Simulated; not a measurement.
GdZn:

```
Gd Zn
1.0
     3.61800    0.00000    0.00000
     0.00000    3.61800    0.00000
     0.00000    0.00000    3.61800
Gd Zn
1 1
Cartesian
  0.0000 0.0000 0.0000
  1.8090 1.8090 1.8090
```

Base run:

```yaml
Program: an electronic-structure code
Functional: PBEsol
Potentials_or_basis: built-in PAW
Cutoff: "420 eV (not typed: the program's choice for these potentials)"
k_mesh: 7 × 7 × 7
Occupations: fermi-dirac, width 0.05 eV
Spin: no spin polarisation
```

Its results: band gap on the k mesh none (metal or under the smearing width); pressure -4.1 GPa.

Problem. The run is repeated on the same cell with these changes: spin from no spin polarisation to collinear spin, random start. What comes out?

Solution. Band gap on the k mesh none (metal or under the smearing width); pressure -3.7 GPa; net moment -7.43 μB per cell; site moments Gd -7.12; Zn -0.03 μB.

Caveats: without U or exact exchange the f levels are misplaced, which can close gaps and shift moments and volumes; the PAW data sets come from PBE, with cores solved anew for the run's functional, which leaves a small shift of forces and pressure; spin-orbit coupling is left out, which moves the levels of the heavy elements (some runs).

Of two timed runs behind this (PBEsol single point; inputs of 2 atoms), the shorter took 1.1 s of wall time and the longer 2.9 s, on 2 threads of Arm Neoverse V2. Launch command: `dft run input.yaml --threads 2 --pin off --max-ram 5632MiB --backend cpu --events-out ev --progress --plain --runs-dir out`. The hosts were shared, and the program was a development build.
